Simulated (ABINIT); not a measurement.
LaTe:

```
La Te
1.0
     0.00000    3.21800    3.21800
     3.21800    0.00000    3.21800
     3.21800    3.21800    0.00000
La Te
1 1
Direct
  0.00000 0.00000 0.00000
  0.50000 0.50000 0.50000
```

Base run:

* Program: ABINIT 10.8.3 (patched build)
* Functional: revPBE
* Potentials or basis: JTH PAW PBE v2.0
* Cutoff: 544 eV
* k mesh: 7 × 7 × 7
* Occupations: fermi-dirac, width 0.05 eV
* Spin: no spin polarisation

Its results: band gap on the k mesh none (metal or under the smearing width); pressure 2.5 GPa.

Problem. The run is repeated on the same cell with these changes: functional from revPBE to PBEsol. What comes out?

Solution. Band gap on the k mesh none (metal or under the smearing width); pressure -1.1 GPa.

PBEsol binds more tightly than revPBE, so the same cell stands under less pressure.

Caveats: the PAW data sets were made with another functional, which shifts forces and pressure a little; spin-orbit coupling is left out, which moves the levels of the heavy elements.

Wall time of the runs with 2 atoms in the input: PBEsol band structure, 2.3 min; revPBE band structure, 2.3 min. They ran on one thread of Arm Neoverse V1. Launch command: `abinit run.abi > log 2>&1`. The times give a sense of scale, and aren't a controlled comparison. The hosts were shared with other jobs, which can slow a run.
